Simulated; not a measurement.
**SnSb**

The computed numbers are results of PBE, scalar-relativistic (no spin polarisation) in a plane-wave PAW code at 420 eV, Γ-centred 10×10×10 mesh, 0.05 eV Gaussian smearing; PAW files: the program's generated set soft_2.

```cif
data_structure
_symmetry_space_group_name_H-M 'R-3m:H'
_symmetry_Int_Tables_number 166
_cell_length_a 4.3748
_cell_length_b 4.3748
_cell_length_c 10.7432
_cell_angle_alpha 90.000
_cell_angle_beta 90.000
_cell_angle_gamma 120.000
_cell_volume 178.07
loop_
_atom_site_label
_atom_site_type_symbol
_atom_site_symmetry_multiplicity
_atom_site_Wyckoff_symbol
_atom_site_fract_x
_atom_site_fract_y
_atom_site_fract_z
_atom_site_occupancy
Sn1 Sn 3 a 0.00000 0.00000 0.00000 1
Sb1 Sb 3 b 0.66667 0.33333 0.83333 1
```

The chain of runs began from a cell as deposited in COD, expanded in volume.

Cell and atoms are those of this level's equilibrium.

The run used a cell of 2 atoms; the mesh refers to it.

```
Volume                                                : 29.68 Å³/atom
Bader charges                                         : Sn 0.31; Sb -0.31 e
Formation energy from the elements (0 K, uncorrected) : -0.01 eV/atom (from white tin)
Pressure derivative B0′                               : 4.9
```

(1) Estimate the bulk modulus (Birch–Murnaghan) at this level of theory (PBE).

(2) Estimate the band gap at this level of theory (PBE).

Answers:

(1) 51 GPa.

(2) zero (metallic).

With 29 valence electrons in the calculation's cell and no magnetic order, the bands, two electrons each, can't all be full or empty: band theory demands a metal.

These numbers lack spin–orbit coupling. Spin polarisation wasn't tried.

Wall-clock times with 2 atoms in the input, where recorded: PBE fixed-volume relaxation (4 runs), 3.2 to 4.1 s each; PBE single point, 8 s. They ran on 4 threads of Arm Neoverse V2. Launch command: `dft run input.yaml --threads 4 --pin off --max-ram 7168MiB --backend cpu --events-out ev --progress --plain --runs-dir out`. Each time covers all that its run computed. The hosts were shared with other jobs. The program was a development build.
